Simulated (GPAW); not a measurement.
# ZnCdSe2 (P-4m2) in GPAW: convergence with density grid spacing (A)

Aim: find how far density grid spacing (A) must go before the results for ZnCdSe2 settle, at LDA. This setting moves, with any that are tied to it; all else stays.

All numbers are computed with GPAW 26.7.0; they aren't measurements. Logs are shortened: lines on timing, memory, paths and dates and some standing lists are left out, and cuts for length are marked. The log counts tension as positive stress, the text compression.

**1. The structure**

Symmetry: P-4m2, No. 115, tetragonal system. The conventional cell has a = 4.150 Å, b = 4.150 Å, c = 5.962 Å, α = 90.00°, β = 90.00°, γ = 90.00°. Around Cd (site symmetry -4m2) lie 4 Se at 2.64 Å. Se (site symmetry 2mm) has 2 Zn at 2.47 Å and 2 Cd at 2.64 Å as nearest neighbours. Around Zn (site symmetry -4m2) lie 4 Se at 2.47 Å.

The cell comes from a database or a generator and needn't be the stable form of this composition.

**2. With density grid spacing (A) 0.24**

Contents of run.py:

```python
from ase.dft.bandgap import bandgap
from ase.io import read, write
from ase.units import GPa
from gpaw import GPAW, PW

atoms = read('ZnCdSe2.xyz')

calc = GPAW(mode=PW(600),
            h=0.24,
            xc='LDA',
            kpts={'size': (4, 4, 3), 'gamma': True},
            occupations={'name': 'fermi-dirac', 'width': 0.05},
            nbands=31,
            convergence={'density': 1e-05, 'energy': 1e-05},
            maxiter=100,
            txt='gpaw.txt')
atoms.calc = calc
energy = atoms.get_potential_energy()
forces = atoms.get_forces()
stress = atoms.get_stress()
calc.write('gs.gpw')
write('result.traj', atoms)
print(f'Energy: {energy:.6f} eV')
print('Forces (eV/A):')
print(forces.round(4))
print('Stress (GPa):', (stress / GPa).round(3))
print('Fermi level:', round(calc.get_fermi_level(), 4), 'eV')
print(f'Gap: {bandgap(calc)[0]:.4f} eV, direct: {bandgap(calc, direct=True)[0]:.4f} eV')
```

Contents of ZnCdSe2.xyz:

```xyz
4
Lattice="4.1504522600 0.0000000000 0.0000000000 0.0000000000 4.1504522600 0.0000000000 0.0000000000 0.0000000000 5.9619723100" Properties=species:S:1:pos:R:3 pbc="T T T"
Cd     0.0000000000      0.0000000000      0.0000000000
Se     2.0752261300      0.0000000000      1.6331188967
Se     0.0000000000      2.0752261300      4.3288534133
Zn     2.0752261300      2.0752261300      2.9809861550
```

Potentials or basis: the program's PAW data sets (release 1.2.1) made for this functional, pw.

Launch:

```sh
> OMP_NUM_THREADS=1 python run.py
```

gpaw.txt:

```text
__  _  _
 | _ |_)|_||  |
 |__||  | ||/\| - 26.7.0

Input parameters:
  mode=PW(ecut=600.0),
  convergence={'density': 1e-05, 'energy': 1e-05},
  h=0.24,
  kpts=MonkhorstPack(size=(4, 4, 3), gamma=True),
  maxiter=100,
  nbands=31,
  occupations=Occupations(name='fermi-dirac', width=0.05),
  xc=XC(name='LDA')

Diagonalizing LCAO Hamiltonian
Converting LCAO to pw mode
    .---------.
   /|         |
  / |         |
 * Se         |
 |  |         |
 |  |  Zn     |
 |  |         |
 |  .---------.
 | /  Se     /
 |/         /
 Cd--------*

Atoms  # Å, Bohr magnetons
|   | symbol |        x |        y |        z |    initial magnetic moments |
|---|--------|----------|----------|----------|-----------------------------|
| 0 |     Cd | 0.000000 | 0.000000 | 0.000000 | ( 0.0000,  0.0000,  0.0000) |
| 1 |     Se | 2.075226 | 0.000000 | 1.633119 | ( 0.0000,  0.0000,  0.0000) |
| 2 |     Se | 0.000000 | 2.075226 | 4.328853 | ( 0.0000,  0.0000,  0.0000) |
| 3 |     Zn | 2.075226 | 2.075226 | 2.980986 | ( 0.0000,  0.0000,  0.0000) |

Unit cell  # Å
| periodic |        x |        y |        z |  lengths |    angles |
|----------|----------|----------|----------|----------|-----------|
|      yes | 4.150452 | 0.000000 | 0.000000 | 4.150452 | 90.000000 |
|      yes | 0.000000 | 4.150452 | 0.000000 | 4.150452 | 90.000000 |
|      yes | 0.000000 | 0.000000 | 5.961972 | 5.961972 | 90.000000 |

Number of symmetries: 8
Symmetry operations  # r_c * U_cc + t_c -> r_c
|   | kind |            matrix            |
|---|------|------------------------------|
| 0 |  E   |  1, 0, 0,  0, 1, 0,  0, 0, 1 |
| 1 |  σ   |  1, 0, 0,  0,-1, 0,  0, 0, 1 |
| 2 |  C2  |  0, 1, 0,  1, 0, 0,  0, 0,-1 |
| 3 |  S4  |  0, 1, 0, -1, 0, 0,  0, 0,-1 |
| 4 |  S4  |  0,-1, 0,  1, 0, 0,  0, 0,-1 |
| 5 |  C2  |  0,-1, 0, -1, 0, 0,  0, 0,-1 |
| 6 |  σ   | -1, 0, 0,  0, 1, 0,  0, 0, 1 |
| 7 |  C2  | -1, 0, 0,  0,-1, 0,  0, 0, 1 |

BZ-sampling:
  Number of BZ points: 48
  Number of IBZ points: 12

  Monkhorst-Pack size: [4, 4, 3]
  Monkhorst-Pack shift: [0.125, 0.125, 0.0]

K-points  # in reciprocal-cell coordinates
|     |                                coordinates |     weight |
|-----|--------------------------------------------|------------|
|   0 | (  0.00000000,   0.00000000,   0.00000000) | 0.02083333 |
|   1 | (  0.00000000,   0.00000000,   0.33333333) | 0.04166667 |
|   2 | (  0.25000000,   0.00000000,   0.00000000) | 0.08333333 |
|   3 | (  0.25000000,   0.00000000,   0.33333333) | 0.16666667 |
|   4 | (  0.25000000,   0.25000000,   0.00000000) | 0.08333333 |
|   5 | (  0.25000000,   0.25000000,   0.33333333) | 0.16666667 |
|   6 | (  0.50000000,   0.00000000,   0.00000000) | 0.04166667 |
|   7 | (  0.50000000,   0.00000000,   0.33333333) | 0.08333333 |
|   8 | (  0.50000000,   0.25000000,   0.00000000) | 0.08333333 |
|   9 | (  0.50000000,   0.25000000,   0.33333333) | 0.16666667 |
| ... |                                            |            |
|  11 | (  0.50000000,   0.50000000,   0.33333333) | 0.04166667 |

Plane wave coefficients: 3456
Cutoff: 600.0 eV

Spin-components: 1 (collinear spins)
Bands:           31
Projectors:      22
Spin-degeneracy: 2
Datatype:        complex128

Parallelization:
  kpt:    1
  domain: 1
  band:   1

Density:
  Valence electrons: 36.0
  Components: 1
  Grid points: [18 18 25]
  Charge: 0.0  # |e|

Potential:
  Grid points: [18 18 25]

species:
  Cd:
    name:    Cadmium
    Z:       48.0
    valence: 12
    core:    36
    charge:  0.0  # [|e|]
    compensation charges:
      type: gauss
      rc: 0.38  # [Å]
      lmax: 2
    cutoffs:
      filter: 2.12  # [Å]
      core: 2.62  # [Å]
    projectors
    | kind |    occ | energy [eV] | rcut [Å] |
    |------|--------|-------------|----------|
    |   5s |  2.000 |      -5.950 |    1.191 |
    |   5p |  0.000 |      -1.328 |    1.228 |
    |   4d | 10.000 |     -11.904 |    1.164 |
    |    s |        |      21.261 |    1.191 |
    |    p |        |      25.883 |    1.228 |
    |    d |        |      15.307 |    1.164 |

    Using partial waves for Cd as LCAO basis

  Se:
    name:    Selenium
    Z:       34.0
    valence: 6
    core:    28
    charge:  0.0  # [|e|]
    compensation charges:
      type: gauss
      rc: 0.27  # [Å]
      lmax: 2
    cutoffs:
      filter: 1.77  # [Å]
      core: 2.67  # [Å]
    projectors
    | kind |    occ | energy [eV] | rcut [Å] |
    |------|--------|-------------|----------|
    |   4s |  2.000 |     -17.472 |    0.847 |
    |   4p |  4.000 |      -6.656 |    1.005 |
    |    s |        |       9.739 |    0.847 |
    |    p |        |      20.555 |    1.005 |
    |    d |        |       0.000 |    0.847 |

    Using partial waves for Se as LCAO basis

  Zn:
    name:    Zinc
    Z:       30.0
    valence: 12
    core:    18
    charge:  0.0  # [|e|]
    compensation charges:
      type: gauss
      rc: 0.37  # [Å]
      lmax: 2
    cutoffs:
      filter: 2.14  # [Å]
      core: 2.28  # [Å]
    projectors
    | kind |    occ | energy [eV] | rcut [Å] |
    |------|--------|-------------|----------|
    |   4s |  2.000 |      -6.218 |    1.286 |
    |   4p |  0.000 |      -1.230 |    1.270 |
    |   3d | 10.000 |     -10.426 |    1.180 |
    |    s |        |      20.994 |    1.286 |
    |    p |        |      25.981 |    1.270 |
    |    d |        |      16.786 |    1.180 |

    Using partial waves for Zn as LCAO basis

Reference energy: -332858.215637  # eV

eigensolver:
  PPCG
  Converge bands: occupied
  niter=2

density mixing:
  MSR1-Mixer
  Pratt-step length: 0.05
  Maximum mixing coefficient: 0.75
  Old densities: 10
  SVD Regularization: 0.005
  Good broyden scale: 1.0
  Trust region scale: 1.0
  Backstep threshold: 4.0
  History deletion threshold: 6.0
  Fourier metric: weight=20.0, sigma=0.015

occupation numbers:
  Fermi-Dirac:
    width: 0.0500  # eV

poisson solver:
  ecut: 4800.0  # eV

xc functional:
  name: None

convergence criteria:
- Maximum integral of absolute [dens]ity change: 1e-05 electrons / valence electron
- Maximum [total energy] change in last 3 cyles: 1e-05 eV / valence electron
- Maximum integral of absolute [eigenst]ate change: 4e-08 eV^2 / valence electron
maximum number of iterations: 100

SCF iterations
|iter     | |      energy | eigst |  dens |
|---------|-|-------------|-------|-------|
|iter:   1| |  -14.906325 | -0.20 |       |
|iter:   2| |  -14.769855 | -2.15 | -1.23 |
|iter:   3| |  -14.293913 | -1.52 | -1.27 |
|iter:   4| |  -14.285622 | -2.72 | -1.82 |
|iter:   5| |  -14.283538 | -3.48 | -2.26 |
|iter:   6| |  -14.282711 | -4.04 | -2.67 |
|iter:   7| |  -14.282722 | -5.48 | -3.41 |
|iter:   8| |  -14.282725c| -6.53 | -3.80 |
|iter:   9| |  -14.282725c| -7.53c| -4.93 |
|iter:  10| |  -14.282725c| -7.78c| -5.50c|

Converged in 10 steps
Energy contributions relative to reference atoms: (reference = -332858.215637)

Energy contributions:
  Kinetic:          23.625960
  Coulomb:         -21.116869
  Zero:              0.046763
  External:          0.000000
  Xc:              -16.838466
  Entropy:          -0.000224
  Spinorbit:         0.000000
  ----------------------------
  Free energy:     -14.282837
  Extrapolated:    -14.282725

dipole moment: (-29.064385, -29.064385, -19.752670)  # |e|*Ang

Fermi level: 3.654
Eigenvalues  # (at kpt = [0.000, 0.000, 0.000])
| band index |      eig [eV] | occ [0-2] |
|------------|---------------|-----------|
|          0 |        -9.576 |     2.000 |
|        ... |               |           |
|         10 |        -2.888 |     2.000 |
|         11 |        -2.864 |     2.000 |
|         12 |        -1.149 |     2.000 |
|         13 |         1.320 |     2.000 |
|         14 |         1.320 |     2.000 |
|         15 |         3.200 |     2.000 |
[... 8 lines left out ...]
|         24 |        12.496 |     0.000 |
|         25 |        13.016 |     0.000 |
|        ... |               |           |
|         30 |        15.391 |     0.000 |

Gap: 0.512 eV
Transition (v -> c):
  (s=0, k=0, n=17, [0.00, 0.00, 0.00]) -> (s=0, k=0, n=18, [0.00, 0.00, 0.00])
No difference between direct/indirect transitions

Forces  # eV/Ang
|        x |       y |        z |
|----------|---------|----------|
| -0.00000 | 0.00000 |  0.00000 |  # Cd   0
|  0.00000 | 0.00000 | -0.05750 |  # Se   1
|  0.00000 | 0.00000 |  0.05750 |  # Se   2
|  0.00000 | 0.00000 |  0.00000 |  # Zn   3

Stress tensor  # eV/Ang^3
|        x |        y |        z |
|----------|----------|----------|
| 0.020878 | 0.000000 | 0.000000 |
| 0.000000 | 0.020878 | 0.000000 |
| 0.000000 | 0.000000 | 0.023723 |

# Writing to gs.gpw (mode='')
```

Wall time 16 s (1 thread of Arm Neoverse V2, shared host); peak memory 0.18 GiB.

Results:

```
Free energy            : -14.2828 eV
Pressure               : -3.5 GPa
Largest force          : 0.057 eV/Å
Band gap on the k mesh : 0.51 eV, direct
```

**3. With density grid spacing (A) 0.2**

run.py: that of step 2 with these lines changed.

```diff
@@ -8,3 +8,3 @@
 calc = GPAW(mode=PW(600),
-            h=0.24,
+            h=0.2,
             xc='LDA',
```

ZnCdSe2.xyz is that of step 2.

Potentials or basis: the program's PAW data sets (release 1.2.1) made for this functional, pw.

Launch:

```sh
> OMP_NUM_THREADS=1 python run.py
```

Wall time 18 s (1 thread of Arm Neoverse V2, shared host); peak memory 0.18 GiB.

Results:

```yaml
Free_energy: -14.2835 eV
Pressure: -3.4 GPa
Largest_force: 0.057 eV/Å
Band_gap_on_the_k_mesh: 0.51 eV, direct
```

**4. With density grid spacing (A) 0.17**

run.py: that of step 3 with these lines changed.

```diff
@@ -8,3 +8,3 @@
 calc = GPAW(mode=PW(600),
-            h=0.2,
+            h=0.17,
             xc='LDA',
```

ZnCdSe2.xyz is that of step 3.

Launch:

```sh
> OMP_NUM_THREADS=1 python run.py
```

It took 20 s on 1 thread of Arm Neoverse V2, shared host; peak memory 0.19 GiB.

What came out:

| Quantity | Value |
| --- | --- |
| Free energy | -14.2831 eV |
| Pressure | -3.4 GPa |
| Largest force | 0.057 eV/Å |
| Band gap on the k mesh | 0.51 eV, direct |

**5. With density grid spacing (A) 0.15**

run.py: that of step 4 with these lines changed.

```diff
@@ -8,3 +8,3 @@
 calc = GPAW(mode=PW(600),
-            h=0.17,
+            h=0.15,
             xc='LDA',
```

ZnCdSe2.xyz is that of step 4.

Launch:

```sh
> OMP_NUM_THREADS=1 python run.py
```

Wall time 26 s (1 thread of Arm Neoverse V2, shared host); peak memory 0.2 GiB.

The run converged. Its results:

```yaml
Free_energy: -14.2831 eV
Pressure: -3.4 GPa
Largest_force: 0.057 eV/Å
Band_gap_on_the_k_mesh: 0.51 eV, direct
```

**6. With density grid spacing (A) 0.13**

run.py: that of step 5 with these lines changed.

```diff
@@ -8,3 +8,3 @@
 calc = GPAW(mode=PW(600),
-            h=0.15,
+            h=0.13,
             xc='LDA',
```

ZnCdSe2.xyz is that of step 5.

Potentials or basis: the program's PAW data sets (release 1.2.1) made for this functional, pw.

Launch:

```sh
> OMP_NUM_THREADS=1 python run.py
```

Run time: 29 s. Hardware: 1 thread of Arm Neoverse V2, shared host; peak memory 0.24 GiB.

Results (log left out):

| Item | Value |
| --- | --- |
| Free energy | -14.2831 eV |
| Pressure | -3.4 GPa |
| Largest force | 0.057 eV/Å |
| Band gap on the k mesh | 0.51 eV, direct |

**7. With density grid spacing (A) 0.11**

run.py: that of step 6 with these lines changed.

```diff
@@ -8,3 +8,3 @@
 calc = GPAW(mode=PW(600),
-            h=0.13,
+            h=0.11,
             xc='LDA',
```

ZnCdSe2.xyz is that of step 6.

Launch:

```sh
> OMP_NUM_THREADS=1 python run.py
```

Wall time 54 s (1 thread of Arm Neoverse V2, shared host); peak memory 0.32 GiB.

Results (log left out):

| Quantity | Value |
| --- | --- |
| Free energy | -14.2831 eV |
| Pressure | -3.4 GPa |
| Largest force | 0.057 eV/Å |
| Band gap on the k mesh | 0.51 eV, direct |

**8. With density grid spacing (A) 0.09**

run.py: that of step 7 with these lines changed.

```diff
@@ -8,3 +8,3 @@
 calc = GPAW(mode=PW(600),
-            h=0.11,
+            h=0.09,
             xc='LDA',
```

ZnCdSe2.xyz is that of step 7.

Launch:

```sh
> OMP_NUM_THREADS=1 python run.py
```

Wall time 87 s (1 thread of Arm Neoverse V2, shared host); peak memory 0.46 GiB.

The run converged. Its results:

```yaml
Free_energy: -14.2831 eV
Pressure: -3.4 GPa
Largest_force: 0.057 eV/Å
Band_gap_on_the_k_mesh: 0.51 eV, direct
```

**9. Result**

```tsv
density grid spacing (A)	energy less the tightest run, at zero smearing (meV/atom)	pressure (GPa)	SCF cycles	CPU time (s)	peak memory (GiB)
0.24	0.06	-3.50	10	16	0.18
0.2	-0.09	-3.44	10	18	0.18
0.17	0.00	-3.45	10	20	0.19
0.15	0.00	-3.45	10	26	0.2
0.13	0.00	-3.45	10	29	0.24
0.11	0.00	-3.45	10	54	0.32
0.09	0.00	-3.45	10	87	0.46
```

Against the tightest run, the energy stays within 1 meV/atom from 0.24 on; the pressure stays within 0.1 GPa from 0.24 on. The tightest run that finished is the yardstick and may itself not be fully converged.
